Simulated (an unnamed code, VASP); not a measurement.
## ZrS: VASP beside the unnamed code

Contents of INCAR:

```
PREC = Accurate ; ENCUT = 900
EDIFF = 1E-6 ; ISMEAR = -1
SIGMA = 0.05 ; LREAL = False
LASPH = True ; NELM = 60
ALGO = Normal ; ISIF = 3
LWAVE = False ; LCHARG = False
GGA = PE ; IBRION = 2
NSW = 40 ; EDIFFG = -0.005
```

File KPOINTS:

```
regular mesh
0
Gamma
  9 9 9
```

Contents of POSCAR:

```
ZrS
1.0
    0.0000000000      2.6250000000      2.6250000000
    2.6250000000      0.0000000000      2.6250000000
    2.6250000000      2.6250000000      0.0000000000
Zr S
1 1
Direct
    0.0000000000      0.0000000000      0.0000000000
    0.5000000000      0.5000000000      0.5000000000
```

The input input.yaml:

```yaml
crystal:
  lattice:
    - [0.0, 2.625, 2.625]
    - [2.625, 0.0, 2.625]
    - [2.625, 2.625, 0.0]
  atoms:
    - { symbol: Zr, position: [0.0, 0.0, 0.0] }
    - { symbol: S, position: [0.5, 0.5, 0.5] }
hamiltonian:
  xc: pbe
  pseudopotentials: { kind: paw }
kpoints:
  mp_grid: { grid: [9, 9, 9] }
scf:
  occupations: { method: fermi_dirac, width: 0.05 }
output:
  forces: true
  stress: true
  write_density: true
  write_potential: true
  elf: true
  volumetric_format: npy
relax:
  f_tol: 0.01
  max_steps: 40
  cell: { stress_tol: 0.05 }
```

Alike in both runs: task relaxation of cell and atoms; functional PBE; k mesh 9 × 9 × 9; occupations fermi-dirac, width 0.05 eV; no spin polarisation.

```csv
,VASP,unnamed code
version,VASP 6.6.1,unnamed code
potentials or method,"VASP PAW PBE potentials, release 64 (Zr_sv_GW, S_GW)",unnamed-code PAW
plane-wave cutoff (eV),900,420
valence electrons in the cell,18,18
```

```tsv
	VASP	unnamed code	unnamed code less VASP
gap on the k mesh at the Fermi level, each at its own relaxed structure (eV)	none	none	-
relaxed volume (Å³/atom)	17.86	17.86	+0.003
relaxed cell length with the largest relative difference (Å)	3.697	3.697	+0.0002
energy change over the relaxation (meV/atom)	-1	-1	0.0
```

A gap of «none» marks a metal or a gap that the smearing closes.

Caveats: the bands computed are all filled at some k points, so no gap is given (VASP); the plane-wave basis is chosen anew once the cell has moved, so the energies of steps on either side of that aren't comparable (unnamed code).

How long it took:

|  | VASP | unnamed code |
| --- | --- | --- |
| wall time | not given | 2 s |
| run on | 1 core | 2 threads |
| processor | Intel Xeon Platinum 8375C (Ice Lake) | Intel Xeon 6975P-C (Granite Rapids) |
| launch command | `mpirun -np 1 vasp_std > vasp.out` | `dft run input.yaml --threads 2 --pin off --max-ram 5632MiB --backend cpu --events-out ev --progress --plain --runs-dir out` |

Each time is that of a single run on a host shared with other jobs, which can slow it. The unnamed code's time covers its whole relaxation, of 4 steps. The unnamed code was a development build. These times show the scale of the cost.
